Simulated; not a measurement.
Method: DFT PBE, scalar-relativistic, plane waves, PAW. Settings: cutoff 420 eV, Γ-centred meshes spaced at most about 0.3 Å⁻¹, and about 0.25 Å⁻¹ or finer for metals (2π included), Gaussian smearing. No spin polarisation.

Each guess is relaxed in cell and atoms at zero pressure, on a coarse mesh first where it starts far from rest and then on a converged one. The steps can't lower the symmetry of the start, but it can rise. Energies are static (0 K, no zero-point motion).

Two unrelaxed guesses for ZrSe3:

A.

```
Zr Se
1.0
     0.00000    3.81427    3.81427
     3.81427    0.00000    3.81427
     3.81427    3.81427    0.00000
Zr Se
1 3
Cartesian
  3.8143 3.8143 3.8143
  5.7214 5.7214 5.7214
  1.9071 1.9071 1.9071
  0.0000 0.0000 0.0000
```

B.

```
Zr Se
1.0
    -3.15048    3.15048    3.15048
     3.15048   -3.15048    3.15048
     3.15048    3.15048   -3.15048
Zr Se
1 3
Direct
  0.00000 0.00000 0.00000
  0.00000 0.50000 0.50000
  0.50000 0.00000 0.50000
  0.50000 0.50000 0.00000
```

Problem. Which guess leads to the lower structure, and by how much?

Solution. B ends lower, by 22 meV/atom. A: Fm-3m at 27.7 Å³/atom → Fm-3m (BiF3 (D0_3) type) at 20.1 Å³/atom; B: Im-3m at 31.3 Å³/atom → Im-3m at 22.3 Å³/atom. Counting Se atoms around Zr (those within 1.25 times the shortest such distance or 1.15 times the sum of covalent radii; a plus sign parts nearer from farther groups), the end of A has Zr 8+6 and the end of B has Zr 6. End of A. Conventional cell: a = 6.855 Å. Zr has 8 Se at 2.97 Å and 6 Se at 3.43 Å; Se on a site of symmetry -43m is surrounded by 4 Se at 2.97 Å, 4 Zr at 2.97 Å and 6 Se at 3.43 Å; Se on a site of symmetry m-3m is surrounded by 8 Se at 2.97 Å and 6 Zr at 3.43 Å. End of B. Conventional cell: a = 5.629 Å. Around Zr lie 6 Se at 2.81 Å; around Se lie 2 Zr at 2.81 Å and 4 Se at 2.81 Å.

Ends held by symmetry can be saddle points. Neither end is the lowest form computed: that has space group P2_1/m (No. 11), is reached from a cell as deposited in COD and lies 0.74 eV/atom below the better end. For metals, differences of a few meV/atom aren't resolved. Some structure types and database cells were kept out of the candidates from the start, so a known form may be missing.
